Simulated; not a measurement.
**Li: a single-point run**

The task is a single-point run on Li. The structure is shown as the input types it.

Computed with an electronic-structure code (DFT, PBE, all-electron LAPW, scalar-relativistic, unless a step's input says otherwise).

1 further run of the same task is left out (it didn't finish). Runs told in other sessions of the task aren't counted.

## 1. The system as given

Symmetry: P-3m1, No. 164, trigonal system. The conventional cell has a = 3.111 Å, b = 3.111 Å, c = 5.093 Å, α = 90.00°, β = 90.00°, γ = 120.00°. Around Li (site symmetry 3m) lie 12 Li at 3.08 to 3.16 Å.

Coordinates:

```cif
data_structure
_symmetry_space_group_name_H-M 'P-3m1'
_symmetry_Int_Tables_number 164
_cell_length_a 3.1110
_cell_length_b 3.1110
_cell_length_c 5.0930
_cell_angle_alpha 90.000
_cell_angle_beta 90.000
_cell_angle_gamma 120.000
_cell_volume 42.69
loop_
_atom_site_label
_atom_site_type_symbol
_atom_site_symmetry_multiplicity
_atom_site_Wyckoff_symbol
_atom_site_fract_x
_atom_site_fract_y
_atom_site_fract_z
_atom_site_occupancy
Li1 Li 2 d 0.33333 0.66667 0.24509 1
```

## 2. The run

input.yaml

```yaml
crystal:
  lattice:
    - [3.1110021516, 0.0, 0.0]
    - [-1.5555010758, 2.6942068945, 0.0]
    - [0.0, 0.0, 5.093]
  atoms:
    - { symbol: Li, position: [0.3333333333, 0.6666666667, 0.25] }
    - { symbol: Li, position: [0.6666666667, 0.3333333333, 0.7598173964] }
kpoints:
  mp_grid: { grid: [15, 15, 8] }
scf:
  occupations: { method: fermi_dirac, width: 0.03 }
  mixing: { algorithm: anderson, beta: 0.001, ndim: 1 }
  max_iter: 75
hamiltonian:
  xc: pbe
  pseudopotentials: { kind: all_electron, lapw: { basis_error: 0.00025 } }
output:
  forces: true
  stress: true
  eigenvalues: true
```

Command:

```bash
$ dft run input.yaml --threads 1 --pin off --max-ram 2048MiB --backend cpu --events-out ev --progress --plain --runs-dir out
```

What happens when this is run?

The program finished normally. Convergence says nothing about whether the input makes sense.

The suspect setting: scf.mixing.algorithm is anderson; scf.mixing.beta is 0.001; scf.mixing.ndim is 1. What could go wrong: mixing too weak. The residual crept for many cycles and then fell at once, which so weak a step can't do by itself: the program changed its mixing. Several mixing settings were changed at once, so this run can't tell how much each is to blame.

To check: delete scf.mixing.algorithm, scf.mixing.beta and scf.mixing.ndim (the default then holds).

Run times: of two timed runs behind this (inputs of 2 atoms), the shorter took 6.4 s of wall time and the longer 21 s, on one thread of Arm Neoverse V1. The hosts were shared, and the program was a development build.
